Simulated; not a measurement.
A plane-wave run on CaMgC2O6

The input, for the program (plane waves, PAW):

```yaml
crystal:
  lattice:
    - [2.418594, 4.189124, 0.0]
    - [-2.418594, 4.189124, 0.0]
    - [0.0, -2.792749, 5.369178]
  atoms:
    - { symbol: Ca, position: [0.0, 0.0, 0.0] }
    - { symbol: Mg, position: [0.5, 0.5, 0.5] }
    - { symbol: C, position: [0.2435, 0.2435, 0.7305] }
    - { symbol: C, position: [0.7565, 0.7565, 0.2695] }
    - { symbol: O, position: [0.4814, 0.9719, 0.732] }
    - { symbol: O, position: [0.2787, 0.4814, 0.732] }
    - { symbol: O, position: [0.9719, 0.2787, 0.732] }
    - { symbol: O, position: [0.5186, 0.0281, 0.268] }
    - { symbol: O, position: [0.7213, 0.5186, 0.268] }
    - { symbol: O, position: [0.0281, 0.7213, 0.268] }
  symmetry: { tolerance: 0.0003 }
kpoints:
  mp_grid: { grid: [6, 6, 6], shift: [0, 0, 0] }
  band_path:
    path:
      - [0.0, 0.0, 0.0]
      - [0.0, 0.0, -0.5]
      - [0.28824155, -0.28824155, -0.5]
      - [0.42351691, -0.28824155, -0.21175845]
      - [0.0, -0.5, 0.0]
      - [0.0, 0.0, 0.0]
      - [0.35587923, -0.35587923, 0.0]
      - [0.35587923, -0.28824155, -0.35587923]
      - [0.5, 0.0, -0.5]
      - [0.0, 0.0, 0.0]
    npoints: 6
magnetization:
  spin_polarized: false
scf:
  occupations: { method: fermi_dirac, width: 0.1056 }
  lower_state_search: "off"
  max_iter: 200
hamiltonian:
  pseudopotentials: { kind: paw }
  xc: pbe
basis:
  ecutwfc: 420
  fft_grid_basis: typed
output:
  forces: true
  stress: true
  eigenvalues: true
  bader: true
  populations: true
  elf: true
  write_potential: true
  volumetric_format: npy
  dos:
    e_range: [-12, 8]
    de: 0.05
    projected: { site_lists: { C: [C], Ca: [Ca], Mg: [Mg], O: [O] } }
checkpoint:
  read: saved_state
```

The run starts from an earlier solution of this cell. 

Parts of the output:

```
Warning: crystal.lattice misses the space group found at crystal.symmetry.tolerance 3.0e-4 in a digit that the deck types, which is why this is a warning: making the lattice exact moves one of its numbers by a whole unit of that number's last typed decimal, or more. The operation that it misses by the most changes a squared length by the fraction 1.53e-6.
Pseudopotentials: kind: paw
Pseudopotential: Ca, paw, valence charge 10, recommended cutoff 420 eV (normal), Ca.paw
Pseudopotential: Mg, paw, valence charge 10, recommended cutoff 420 eV (normal), Mg.paw
Pseudopotential: C, paw, valence charge 4, recommended cutoff 420 eV (normal), C.paw
Pseudopotential: O, paw, valence charge 6, recommended cutoff 420 eV (normal), O.paw
Functional definition: PBE
  exchange = pbe_x(kappa = kappa, mu = beta*pi^2/3)
  correlation = pbe_c(beta = beta)
Crystal: 10 atoms, lattice volume = 108.799 Å³
Basis set: ecut = 420 eV, 2105 PW (Γ), exchange–correlation on 72×72×90 points (8 copies of the dense FFT grid, shifted against one another)
Bands: 42, of which v1, the nominal top of the filled ones, is band 32 counted from 1 (31 counted from 0)
Symmetry: 6 space group operations
Space group: R-3 (ITA 148), of the structure as read, at distance tolerance 1.4e-3 Å
k-points: 40 of 216
Initial density: read from a saved state, or passed on in memory by an earlier SCF of this step, an earlier step, the calling program or the single point that the run made first
Functional: x = pbe(κ = 0.804, μ = 0.2195), c = pbe(β = 0.0667)
SCF iter   1: F=—  Δρ=7.89e-4  dr2=1.12e-4
SCF iter   2: F=—  Δρ=3.99e-4  dr2=2.65e-5
SCF iter   3: F=—  Δρ=1.06e-4  dr2=4.90e-6
SCF iter   4: F=—  Δρ=2.64e-5  dr2=3.22e-7
SCF iter   5: F=-7653.3047 eV  Δρ=4.95e-6  dr2=1.71e-8
Free energy (F): -7653.3047 eV
Harris-Foulkes:  -7653.3047 eV  (|F-HF|=6.13e-8)
Internal energy: -7653.3047 eV  (E = F + TS)
E sigma→0 (E₀):  -7653.3047 eV
Fermi energy:    7.9307 eV
--- Per-component energies (eV) ---
  E_band       = -630.6116
  E_kinetic    = 1608.7328
  E_local      = -4935.4382  (includes V_loc(G=0)·N_el)
  E_nonlocal   = 505.2314
  E_hartree    = 1706.7039
  E_xc         = -707.0288
  E_vxc        = -894.9671  (∫ρ·V_xc dr)
  E_paw        = -2303.8379  (= ΣΔE_a)
  E_vpaw       = -327.5959  (= ΣTr[D̂ρ^β])
  E_aug_tail   = 0.0151  (compensation charges beyond the density's cutoff)
  E_ewald      = -3527.6829
  E_smearing   =  0.0000  (= −TS)
--- Forces (eV/Å), atoms counted from 1 ---
  atom   1  Ca     0.0000     0.0000     0.0000
  atom   2  Mg     0.0000     0.0000     0.0000
  atom   3  C      0.0000     0.0000    -0.2554
  atom   4  C      0.0000     0.0000     0.2554
  atom   5  O      4.1558    -0.4875     0.0599
  atom   6  O     -1.6557     3.8428     0.0599
  atom   7  O     -2.5001    -3.3553     0.0599
  atom   8  O     -4.1558     0.4875    -0.0599
  atom   9  O      1.6557    -3.8428    -0.0599
  atom  10  O      2.5001     3.3553    -0.0599
--- Stress (GPa, compression-positive) ---
       21.0910       0.0000       0.0000
        0.0000      21.0910       0.0000
        0.0000       0.0000      -0.7463
  P = ⅓ Tr σ = 13.8119 GPa (138.119 kbar)
--- Löwdin populations: 10 sites ---
  site symbol       q [e]
     0     Ca      8.2854
     1     Mg      8.3938
     2      C      3.2780
     3      C      3.2780
     4      O      6.6792
     5      O      6.6792
     6      O      6.6792
     7      O      6.6792
     8      O      6.6792
     9      O      6.6792
  spilling = 0.0108 (of n_electrons = 64.0000)
--- Bader charges: 10 sites ---
  site symbol  charge [e]  shift [e]
     0     Ca      1.6453     0.0004
     1     Mg      1.7639     0.0035
     2      C      2.4150     0.0101
     3      C      2.4150     0.0101
     4      O     -1.3732     0.0029
     5      O     -1.3732     0.0029
     6      O     -1.3732     0.0029
     7      O     -1.3732     0.0029
     8      O     -1.3732     0.0029
     9      O     -1.3732     0.0029
```

Origin: a database entry at a rescaled volume. Caveats: forces this large suggest misplaced atoms in the database entry; atoms or cell far from equilibrium.

Timing: the run behind this (10 atoms in its input) took 2.9 min of wall time on one thread (processor not recorded). The program was a development build.
